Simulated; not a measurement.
Crystal: P.

```
P
1.0
     1.64774   -5.46504    0.00000
     1.64774    5.46504    0.00000
     0.00000    0.00000    4.54364
P
4
Cartesian
  1.6477 -4.4173 2.6754
  1.6477 4.4173 1.8683
  1.6477 -1.0477 0.4035
  1.6477 1.0477 4.1401
```

Base run:

* Program: an electronic-structure code
* Functional: r2SCAN
* Potentials or basis: all-electron LAPW, scalar-relativistic
* Cutoff: 221 eV
* Density cutoff: 886 eV
* Basis error allowed: 0.002 eV/atom
* k mesh: 8 × 8 × 6
* Occupations: fermi-dirac, width 0.05 eV
* Spin: no spin polarisation

Its results: band gap on the k mesh 0.24 eV, direct; pressure 0.7 GPa; largest force 0.089 eV/Å.

Question: The run is repeated on the same cell with these changes: functional from r2SCAN to LDA. What comes out?

Answer: Band gap on the k mesh 0.02 eV, direct; pressure -2.0 GPa; largest force 0.197 eV/Å.

r2SCAN gives the wider gap, since meta-GGAs in the generalised Kohn-Sham scheme recover part of the derivative discontinuity.

Not every run made on this cell is shown here.

Wall time of the runs with 4 atoms in the input: r2SCAN band structure, 22 s; LDA band structure, 22 s. They ran on 2 threads of Arm Neoverse V2. The times give a sense of scale, and aren't a controlled comparison. The hosts were shared, so the times are rough. The program was a development build.
